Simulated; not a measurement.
Wanted: the native input for a run.

```
Task                                : band structure
Functional                          : RPBE
Potentials or basis                 : built-in PAW
Cutoff                              : 420 eV (not typed: the program's choice for these potentials)
k mesh                              : 11 × 11 × 5
Occupations                         : fermi-dirac, width 0.05 eV
Spin                                : collinear spin, ferromagnetic start
Starting moments                    : [1.0, 0.0, 0.0, 0.0] μB
Path                                : [["G", "Y", "F", "L", "I"], ["I1", "Z", "F1"], ["Y", "X1"], ["X", "G", "N"], ["M", "G"]]
Points for each segment of the path : 14
```

The system is NaNiO2.

```
Ni Na O
1.0
     2.66500   -1.43000    0.00000
     2.66500    1.43000    0.00000
    -1.95766    0.00000    5.23600
Ni Na O
1 1 2
Direct
  0.00000 0.00000 0.00000
  0.50000 0.50000 0.50000
  0.72200 0.72200 0.20500
  0.27800 0.27800 0.79500
```

These files were run (other wordings do the same):

input.yaml

```yaml
crystal:
  lattice:
    - [2.665, -1.43, 0.0]
    - [2.665, 1.43, 0.0]
    - [-1.9576592612, 0.0, 5.2359975379]
  atoms:
    - { symbol: Ni, position: [0.0, 0.0, 0.0], spin: 1.0 }
    - { symbol: Na, position: [0.5, 0.5, 0.5] }
    - { symbol: O, position: [0.722, 0.722, 0.205] }
    - { symbol: O, position: [0.278, 0.278, 0.795] }
hamiltonian:
  xc: rpbe
  pseudopotentials: { kind: paw }
magnetization:
  spin_polarized: true
kpoints:
  mp_grid: { grid: [11, 11, 5] }
  band_path:
    path:
      - [[0.0, 0.0, 0.0], [-0.5, -0.5, 0.0], [-0.5252543917, -0.5252543917, 0.1512607367], [-0.5, -0.5, 0.5], [-0.6953525793, -0.3046474207, 0.5]]
      - [[-0.3046474207, 0.3046474207, 0.5], [0.0, 0.0, 0.5], [-0.4747456083, -0.4747456083, 0.8487392633]]
      - [[-0.5, -0.5, 0.0], [-0.6679568351, -0.3320431649, 0.0]]
      - [[-0.3320431649, 0.3320431649, 0.0], [0.0, 0.0, 0.0], [-0.5, 0.0, 0.0]]
      - [[-0.5, 0.0, 0.5], [0.0, 0.0, 0.0]]
    npoints: 14
scf:
  occupations: { method: fermi_dirac, width: 0.05 }
  n_extra_bands: 10
output:
  forces: true
  stress: true
  eigenvalues: true
  fatbands: true
```

Potentials or basis: built-in PAW.

The run is started by

```console
$ dft run input.yaml --threads 2 --pin off --max-ram 5632MiB --backend cpu --events-out ev --progress --plain --runs-dir out
```

It gave:

```json
{
 "Pressure": "5.0 GPa",
 "Largest force": "0.808 eV/Å",
 "Band gap on the k mesh": "none (metal or under the smearing width)",
 "Net moment": "1.00 μB per cell",
 "Absolute moment": "1.04 μB per cell",
 "Site moments": "Ni +0.74; Na +0.00; O +0.10 μB"
}
```

Caveat: the pressure holds a Pulay correction of +0.6 GPa for the finite cutoff; a cell with one magnetic atom can't hold antiferromagnetic order, which such compounds often take; semilocal functionals often make such compounds metallic where correlation or magnetic order opens a gap, which also shifts bond lengths; the PAW data sets come from PBE, with cores solved anew for the run's functional, which leaves a small shift of forces and pressure.

It took 12 s on 2 threads of Intel(R) Xeon(R) 6975P-C (Granite Rapids), with other jobs on the host, peak memory 0.61 GiB.
